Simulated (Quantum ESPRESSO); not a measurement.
# PdPt in Quantum ESPRESSO: notebook, part 2 of 4

Quantum ESPRESSO 7.5. Earlier steps stand in the parts before.

**3. Work function, PBE**

pw.in reads:

```
&CONTROL
  calculation = 'scf'
  prefix = 'pwscf'
  outdir = './tmp'
  pseudo_dir = './pseudo'
  tprnfor = .true.
  disk_io = 'low'
  tefield = .true.
  dipfield = .true.
/
&SYSTEM
  ibrav = 0
  celldm(1) = 8
  nat = 6
  ntyp = 2
  ecutwfc = 34
  nbnd = 69
  occupations = 'smearing'
  smearing = 'fd'
  degauss = 0.00367493
  edir = 3
  emaxpos = 0.981
  eopreg = 0.0379
  eamp = 0
/
&ELECTRONS
  conv_thr = 6d-09
  electron_maxstep = 150
  mixing_beta = 0.3
  mixing_mode = 'local-TF'
/
ATOMIC_SPECIES
Pt   195.0840 Pt.upf
Pd   106.4200 Pd.upf
CELL_PARAMETERS alat
  0.6535623933140  -0.0000000000000   0.0000000000000
 -0.3267811966665   0.5660016355735   0.0000000000000
  0.0000000000000   0.0000000000000   6.2363128613378
ATOMIC_POSITIONS crystal
Pt     0.3333333333    0.6666666667    0.2840810397
Pd     0.6666666667    0.3333333333    0.3704486238
Pt     0.0000000000    0.0000000000    0.4568162079
Pd     0.3333333333    0.6666666667    0.5431837921
Pt     0.6666666666    0.3333333333    0.6295513762
Pd     0.0000000000    0.0000000000    0.7159189603
K_POINTS automatic
11 11 1 0 0 0
```

pp_density.in reads:

```
&INPUTPP
  prefix = 'pwscf'
  outdir = './tmp'
  filplot = 'density.dat'
  plot_num = 0
/
&PLOT
  nfile = 1
  filepp(1) = 'density.dat'
  iflag = 3
  output_format = 6
  fileout = 'density.cube'
/
```

pp_potential.in reads:

```
&INPUTPP
  prefix = 'pwscf'
  outdir = './tmp'
  filplot = 'potential.dat'
  plot_num = 11
/
&PLOT
  nfile = 1
  filepp(1) = 'potential.dat'
  iflag = 3
  output_format = 6
  fileout = 'potential.cube'
/
```

pp_elf.in reads:

```
&INPUTPP
  prefix = 'pwscf'
  outdir = './tmp'
  filplot = 'elf.dat'
  plot_num = 8
/
&PLOT
  nfile = 1
  filepp(1) = 'elf.dat'
  iflag = 3
  output_format = 6
  fileout = 'elf.cube'
/
```

Potentials or basis: unnamed-code NC SR PBE.

The run is started by

```bash
> OMP_NUM_THREADS=1 mpirun -n 2 pw.x -nk 2 -in pw.in > pw.out
> OMP_NUM_THREADS=1 mpirun -n 1 pp.x -in pp_density.in > pp_density.out
> OMP_NUM_THREADS=1 mpirun -n 1 pp.x -in pp_potential.in > pp_potential.out
> OMP_NUM_THREADS=1 mpirun -n 1 pp.x -in pp_elf.in > pp_elf.out
```

pw.out:

```text
[... set-up lines left out ...]
     Self-consistent Calculation

     iteration #  1     ecut=    34.00 Ry     beta= 0.30
     Davidson diagonalization with overlap
     ethr =  1.00E-02,  avg # of iterations =  6.7

     negative rho (up, down):  1.311E-02 0.000E+00

     Adding external electric field

     Computed dipole along edir(3) :
        Dipole               -0.0016 Ry au,         -0.0041 Debye
        Dipole field         -0.0000 Ry au,
[... 411 lines left out ...]
     Computed dipole along edir(3) :
        Dipole                0.0184 Ry au,          0.0468 Debye
        Dipole field          0.0002 Ry au,

        Potential amp.       -0.0188 Ry
        Total length         47.9997 bohr

     End of self-consistent calculation

          k = 0.0000 0.0000 0.0000 (  3921 PWs)   bands (ev):

   -88.5798 -88.5154 -88.1059 -76.7024 -76.6661 -76.3079 -43.8822 -43.7801
   -43.6828 -43.6828 -43.6303 -43.6303 -43.5302 -43.4746 -43.3395 -43.3395
   -43.3232 -43.3232 -43.2951 -43.2951 -43.1235 -43.0504 -43.0504 -42.9476
     0.1345   0.6447   1.3028   2.4763   2.7295   3.1363   4.9595   4.9699
     4.9699   5.1003   5.1207   5.1207   5.3011   5.4541   5.4541   5.5015
     5.5015   5.6873   5.6873   5.8827   5.9616   5.9616   7.0341   7.0341
     7.0763   7.1142   7.1142   7.3619   7.3619   7.7552   7.7552   8.2158
     8.2158   8.4576   8.4576   8.8132   9.2270  12.3875  13.0709  14.1839
    15.3766  16.7994  17.2560  19.5423  19.7992
[... 711 lines left out ...]
   -88.5880 -88.5170 -88.1097 -76.6914 -76.6504 -76.2937 -44.0550 -44.0014
   -43.8081 -43.7923 -43.7397 -43.7291 -43.6868 -43.5602 -43.5384 -43.4991
   -43.4691 -43.4246 -43.4092 -43.3692 -43.2830 -43.1220 -43.0987 -42.9242
     2.3694   2.6590   2.7921   3.0920   3.1954   3.3227   3.6446   3.9449
     4.2130   4.6888   5.0417   5.2386   5.4190   5.5111   5.7627   6.0378
     6.2045   6.6011   6.7915   7.1101   7.3001   7.4342   7.7928   7.8490
     7.8655   7.9813   8.2819   8.3353   8.4957   8.6282   9.5189   9.8890
    10.1443  11.0388  12.4625  14.0435  15.5816  15.9319  16.3386  16.8496
    17.0952  17.4796  18.2737  18.5136  19.3228

     the Fermi energy is     8.4313 ev

!    total energy              =   -1590.73935895 Ry
     estimated scf accuracy    <          1.3E-10 Ry
     smearing contrib. (-TS)   =      -0.00890977 Ry
     internal energy E=F+TS    =   -1590.73044918 Ry

     The total energy is F=E-TS. E is the sum of the following terms:
     one-electron contribution =  -12592.80954349 Ry
     hartree contribution      =    6317.76872483 Ry
     xc contribution           =    -268.41402036 Ry
     ewald contribution        =    4952.72438624 Ry
     electric field correction =       0.00000360 Ry

     convergence has been achieved in  25 iterations

     Forces acting on atoms (cartesian axes, Ry/au):

     atom    1 type  1   force =     0.00000000   -0.00000000   -0.01263963
     atom    2 type  2   force =    -0.00000000    0.00000000    0.00442894
     atom    3 type  1   force =     0.00000000    0.00000000    0.00092140
     atom    4 type  2   force =     0.00000000   -0.00000000   -0.00125086
     atom    5 type  1   force =     0.00000000    0.00000000   -0.00776832
     atom    6 type  2   force =    -0.00000000    0.00000000    0.01630847

     Total force =     0.022541     Total SCF correction =     0.000102

=------------------------------------------------------------------------------=
   JOB DONE.
=------------------------------------------------------------------------------=
```

pp_density.out:

```text
This program is part of the open-source Quantum ESPRESSO suite
     for quantum simulation of materials; please cite
         "P. Giannozzi et al., J. Phys.:Condens. Matter 21 395502 (2009);
         "P. Giannozzi et al., J. Phys.:Condens. Matter 29 465901 (2017);
         "P. Giannozzi et al., J. Chem. Phys. 152 154105 (2020);
     in publications or presentations arising from this work. More details at

     IMPORTANT: XC functional enforced from input :
     Exchange-correlation= PBE
                           (   1   4   3   4   0   0   0)
     Any further DFT definition will be discarded
     Please, verify this is what you really want

     G-vector sticks info
     --------------------
     sticks:   dense  smooth     PW     G-vecs:    dense   smooth      PW
     Sum         253     253     85                31637    31637    6529

     Using Slab Decomposition

     Check: negative core charge=   -0.000090

     Adding external electric field

     Computed dipole along edir(3) :
        Dipole                0.0184 Ry au,          0.0468 Debye
        Dipole field          0.0002 Ry au,

        Potential amp.       -0.0188 Ry
        Total length         47.9997 bohr

     Calling punch_plot, plot_num =   0
     Writing data to file  density.dat
     Reading data from file  density.dat

     Writing data to be plotted to file density.cube
     Plot Type: 3D                     Output format: Gaussian cube

=------------------------------------------------------------------------------=
   JOB DONE.
=------------------------------------------------------------------------------=
```

pp_potential.out:

```text
This program is part of the open-source Quantum ESPRESSO suite
     for quantum simulation of materials; please cite
         "P. Giannozzi et al., J. Phys.:Condens. Matter 21 395502 (2009);
         "P. Giannozzi et al., J. Phys.:Condens. Matter 29 465901 (2017);
         "P. Giannozzi et al., J. Chem. Phys. 152 154105 (2020);
     in publications or presentations arising from this work. More details at

[... 35 lines left out ...]
     Writing data to file  potential.dat
     Reading data from file  potential.dat

     Writing data to be plotted to file potential.cube
     Plot Type: 3D                     Output format: Gaussian cube

=------------------------------------------------------------------------------=
   JOB DONE.
=------------------------------------------------------------------------------=
```

Run time: 3.9 min. Hardware: 2 MPI ranks of Arm Neoverse V2, shared host; peak memory 0.44 GiB.

The run converged, but some of its settings lie outside the range that counts as converged, so its numbers aren't taken as properties of the slab.

What came out:

```
Free energy                     : -21643.1116 eV
Largest force                   : 0.419 eV/Å
Band gap on the k mesh          : none (metal or under the smearing width)
Dipole across the slab          : 0.05 D
Work function of the upper face : 5.45 eV
Work function of the lower face : 5.72 eV
```

Caveat: the cutoff lies well under what these potentials need, so the values aren't converged.

**4. Work function, PBE**

Edit pw.in of step 3 so:

```diff
@@ -15,3 +15,3 @@
   ntyp = 2
-  ecutwfc = 34
+  ecutwfc = 42
   nbnd = 69
```

pp_density.in is that of step 3.

pp_potential.in is that of step 3.

pp_elf.in is that of step 3.

Potentials or basis: unnamed-code NC SR PBE.

The run is started by

```bash
> OMP_NUM_THREADS=1 mpirun -n 2 pw.x -nk 2 -in pw.in > pw.out
> OMP_NUM_THREADS=1 mpirun -n 1 pp.x -in pp_density.in > pp_density.out
> OMP_NUM_THREADS=1 mpirun -n 1 pp.x -in pp_potential.in > pp_potential.out
> OMP_NUM_THREADS=1 mpirun -n 1 pp.x -in pp_elf.in > pp_elf.out
```

pw.out:

```text
[... set-up lines left out ...]
     Self-consistent Calculation

     iteration #  1     ecut=    42.00 Ry     beta= 0.30
     Davidson diagonalization with overlap
     ethr =  1.00E-02,  avg # of iterations =  6.7

     negative rho (up, down):  5.552E-03 0.000E+00

     Adding external electric field

     Computed dipole along edir(3) :
        Dipole               -0.0003 Ry au,         -0.0008 Debye
        Dipole field         -0.0000 Ry au,

        Potential amp.        0.0003 Ry
        Total length         47.9997 bohr

     total energy              =   -1593.73595164 Ry
     estimated scf accuracy    <      10.26406219 Ry

     iteration #  2     ecut=    42.00 Ry     beta= 0.30
     Davidson diagonalization with overlap
     ethr =  9.50E-03,  avg # of iterations =  1.0

     negative rho (up, down):  1.021E-02 0.000E+00

     Adding external electric field

     Computed dipole along edir(3) :
        Dipole                0.0036 Ry au,          0.0090 Debye
        Dipole field          0.0000 Ry au,
[... 377 lines left out ...]
     Computed dipole along edir(3) :
        Dipole                0.0297 Ry au,          0.0755 Debye
        Dipole field          0.0003 Ry au,

        Potential amp.       -0.0303 Ry
        Total length         47.9997 bohr

     total energy              =   -1593.75494423 Ry
     estimated scf accuracy    <       0.00000006 Ry

     iteration # 25     ecut=    42.00 Ry     beta= 0.30
     Davidson diagonalization with overlap
     ethr =  5.73E-12,  avg # of iterations =  1.0

     Adding external electric field

     Computed dipole along edir(3) :
        Dipole                0.0299 Ry au,          0.0761 Debye
        Dipole field          0.0003 Ry au,

        Potential amp.       -0.0306 Ry
        Total length         47.9997 bohr

     End of self-consistent calculation

          k = 0.0000 0.0000 0.0000 (  5515 PWs)   bands (ev):

   -89.5931 -89.5260 -89.1303 -76.0921 -76.0526 -75.6955 -43.8567 -43.7798
   -43.7467 -43.7467 -43.6949 -43.6949 -43.3877 -43.3877 -43.1897 -42.1893
   -42.1497 -41.9767 -41.9767 -41.9474 -41.9474 -41.6873 -41.6873 -41.6063
    -0.0765   0.4199   1.0685   2.5025   2.7440   3.1387   4.9703   4.9934
     4.9934   5.0885   5.1422   5.1422   5.2808   5.4642   5.4642   5.4866
     5.4866   5.6672   5.6672   5.8418   5.9322   5.9322   7.0219   7.0219
     7.0612   7.0833   7.0833   7.3513   7.3513   7.7689   7.7689   8.2122
     8.2122   8.4223   8.4223   8.8318   9.3003  13.1604  13.7423  14.7340
    15.6730  16.9518  17.6546  19.6901  20.1915

          k = 0.0000 0.1606 0.0000 (  5497 PWs)   bands (ev):

   -89.5810 -89.5207 -89.1224 -76.0799 -76.0480 -75.6877 -43.8543 -43.7772
   -43.7648 -43.7540 -43.7151 -43.7043 -43.4069 -43.3962 -43.1872 -42.1869
   -42.1478 -41.9991 -41.9823 -41.9698 -41.9531 -41.7098 -41.6930 -41.6036
     0.2058   0.7119   1.3701   2.7115   2.9593   3.3481   4.7332   4.7829
     4.9510   5.1485   5.1904   5.2373   5.3200   5.3535   5.4533   5.5993
     5.6121   5.6797   5.6907   5.8289   5.9019   6.1010   6.3964   6.8044
     6.8119   7.0840   7.1056   7.3602   7.3605   7.5168   7.7745   7.8736
     8.2146   8.4271   8.6228   9.7804  10.4301  13.3817  13.9467  14.9507
    15.7803  17.1386  17.8122  19.8869  20.3766

          k = 0.0000 0.3212 0.0000 (  5471 PWs)   bands (ev):

   -89.5699 -89.5095 -89.1111 -76.0676 -76.0357 -75.6753 -43.8441 -43.8426
   -43.7942 -43.7654 -43.7652 -43.7154 -43.4858 -43.4074 -43.1757 -42.1801
   -42.1423 -42.0595 -42.0300 -41.9970 -41.9678 -41.7706 -41.7077 -41.5963
     0.9983   1.4761   2.1329   3.1883   3.4526   3.7599   4.2514   4.4744
     4.5626   4.8271   4.9216   5.1924   5.3633   5.4618   5.6382   5.6903
     5.7523   5.8838   5.9634   6.0078   6.1526   6.2636   6.4040   6.4808
     6.6682   6.7496   6.9510   7.0830   7.3869   7.4528   7.7732   8.2199
     8.3912   8.4504   9.5957  11.0424  12.0771  14.0447  14.5256  15.5931
    16.1059  17.7225  18.2799  20.4368  20.8844
[... 675 lines left out ...]
   -89.5447 -89.4836 -89.0856 -76.0380 -76.0053 -75.6450 -44.0200 -43.9703
   -43.8655 -43.8159 -43.8087 -43.7330 -43.6612 -43.5075 -43.1433 -42.2019
   -42.1718 -42.1608 -42.1255 -42.0756 -42.0462 -41.9141 -41.7868 -41.5747
     2.9803   3.1485   3.3129   3.4830   3.6271   3.7396   3.8259   4.1293
     4.4324   4.6218   4.7719   4.9321   5.0881   5.1991   5.5537   5.7105
     5.7788   5.9950   6.1847   6.4040   6.6764   6.9157   7.0161   7.2314
     7.5096   7.6696   8.2576   8.3823   8.5269   8.6525   9.8231   9.9740
    10.3425  11.3297  12.7208  14.3698  16.0820  16.8891  17.1167  17.3596
    17.5803  18.0404  18.7275  18.8072  19.1539

          k = 0.6955 0.2409 0.0000 (  5404 PWs)   bands (ev):

   -89.5370 -89.4751 -89.0774 -76.0316 -75.9980 -75.6381 -44.0548 -44.0050
   -43.8317 -43.8067 -43.7817 -43.7303 -43.6959 -43.4736 -43.1408 -42.2303
   -42.1999 -42.1603 -42.1249 -42.0539 -42.0246 -41.9427 -41.7648 -41.5739
     2.3459   2.6258   2.8153   3.0582   3.2024   3.3444   3.6496   3.9686
     4.2114   4.6848   5.0413   5.2348   5.4302   5.5057   5.7899   6.0443
     6.2116   6.6209   6.7988   7.1067   7.3179   7.4475   7.7997   7.8630
     7.8858   7.9744   8.2813   8.3430   8.5087   8.6612   9.5127   9.8549
    10.1152  11.0635  12.4933  14.1082  15.4188  15.8356  16.2819  16.8766
    17.5256  17.7904  18.5578  18.7699  19.4781

     the Fermi energy is     8.4275 ev

!    total energy              =   -1593.75494423 Ry
     estimated scf accuracy    <          1.7E-09 Ry
     smearing contrib. (-TS)   =      -0.00897474 Ry
     internal energy E=F+TS    =   -1593.74596949 Ry

     The total energy is F=E-TS. E is the sum of the following terms:
     one-electron contribution =  -12599.83513932 Ry
     hartree contribution      =    6322.43762519 Ry
     xc contribution           =    -269.07285114 Ry
     ewald contribution        =    4952.72438624 Ry
     electric field correction =       0.00000954 Ry

     convergence has been achieved in  25 iterations

     Forces acting on atoms (cartesian axes, Ry/au):

     atom    1 type  1   force =     0.00000000    0.00000001   -0.00848933
     atom    2 type  2   force =     0.00000001   -0.00000001    0.00483176
     atom    3 type  1   force =     0.00000000    0.00000000    0.00047464
     atom    4 type  2   force =    -0.00000002   -0.00000000   -0.00050790
     atom    5 type  1   force =     0.00000000    0.00000000   -0.00496422
     atom    6 type  2   force =     0.00000000   -0.00000000    0.00865504

     Total force =     0.013980     Total SCF correction =     0.000506

=------------------------------------------------------------------------------=
   JOB DONE.
=------------------------------------------------------------------------------=
```

pp_density.out:

```text
This program is part of the open-source Quantum ESPRESSO suite
     for quantum simulation of materials; please cite
         "P. Giannozzi et al., J. Phys.:Condens. Matter 21 395502 (2009);
         "P. Giannozzi et al., J. Phys.:Condens. Matter 29 465901 (2017);
         "P. Giannozzi et al., J. Chem. Phys. 152 154105 (2020);
     in publications or presentations arising from this work. More details at

     IMPORTANT: XC functional enforced from input :
     Exchange-correlation= PBE
                           (   1   4   3   4   0   0   0)
     Any further DFT definition will be discarded
     Please, verify this is what you really want

     G-vector sticks info
     --------------------
     sticks:   dense  smooth     PW     G-vecs:    dense   smooth      PW
     Sum         313     313    109                43477    43477    8713

     Using Slab Decomposition

     Check: negative core charge=   -0.000006

     Adding external electric field

     Computed dipole along edir(3) :
        Dipole                0.0299 Ry au,          0.0761 Debye
        Dipole field          0.0003 Ry au,

        Potential amp.       -0.0306 Ry
        Total length         47.9997 bohr

     Calling punch_plot, plot_num =   0
     Writing data to file  density.dat
     Reading data from file  density.dat

     Writing data to be plotted to file density.cube
     Plot Type: 3D                     Output format: Gaussian cube

=------------------------------------------------------------------------------=
   JOB DONE.
=------------------------------------------------------------------------------=
```

pp_potential.out:

```text
This program is part of the open-source Quantum ESPRESSO suite
     for quantum simulation of materials; please cite
         "P. Giannozzi et al., J. Phys.:Condens. Matter 21 395502 (2009);
         "P. Giannozzi et al., J. Phys.:Condens. Matter 29 465901 (2017);
         "P. Giannozzi et al., J. Chem. Phys. 152 154105 (2020);
     in publications or presentations arising from this work. More details at

[... 35 lines left out ...]
     Writing data to file  potential.dat
     Reading data from file  potential.dat

     Writing data to be plotted to file potential.cube
     Plot Type: 3D                     Output format: Gaussian cube

=------------------------------------------------------------------------------=
   JOB DONE.
=------------------------------------------------------------------------------=
```

Run time: 7.5 min. Hardware: 2 MPI ranks of Arm Neoverse V2, shared host; peak memory 0.58 GiB.

These settings aren't checked as converged: the numbers below hold their error.

Results:

| Property | Result |
| --- | --- |
| Free energy | -21684.1407 eV |
| Largest force | 0.223 eV/Å |
| Band gap on the k mesh | none (metal or under the smearing width) |
| Dipole across the slab | 0.08 D |
| Work function of the upper face | 5.25 eV |
| Work function of the lower face | 5.69 eV |

Caveat: the cutoff lies well under what these potentials need, so the values aren't converged.

[end of part 2 of 4]
